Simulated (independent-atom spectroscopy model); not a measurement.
## Electron backscattering and penetration of MgMoN₂

Material: MgMoN₂, density 6.362 g/cm³ (from a cell in the Crystallography Open Database). Monte Carlo simulation with 6000 electron tracks, free-atom Dirac elastic cross sections and the Joy-Luo stopping power; no straggling, secondaries or channelling.

Input settings:

```yaml
task: "sem"
elements: ["Mg", "Mo", "N"]
counts: [1, 1, 2]
density: 6.362   # g/cm^3
beam_energy: [5, 10, 30]   # keV
tilt: 30   # deg
```

Beam tilt 30° from the normal.

```csv
beam (keV),backscatter coefficient,mean exit energy / beam energy,depth holding 99 % of tracks (nm),median deposition depth (nm),radius holding 90 % of exits (nm)
5,0.32,0.69,140,43,82
10,0.32,0.70,440,130,260
30,0.33,0.70,2700,840,1600
```

Run: 1.4 s of CPU time on 1 thread of Intel(R) Xeon(R) Processor @ 2.60GHz (shared host), peak memory 0.87 GiB.
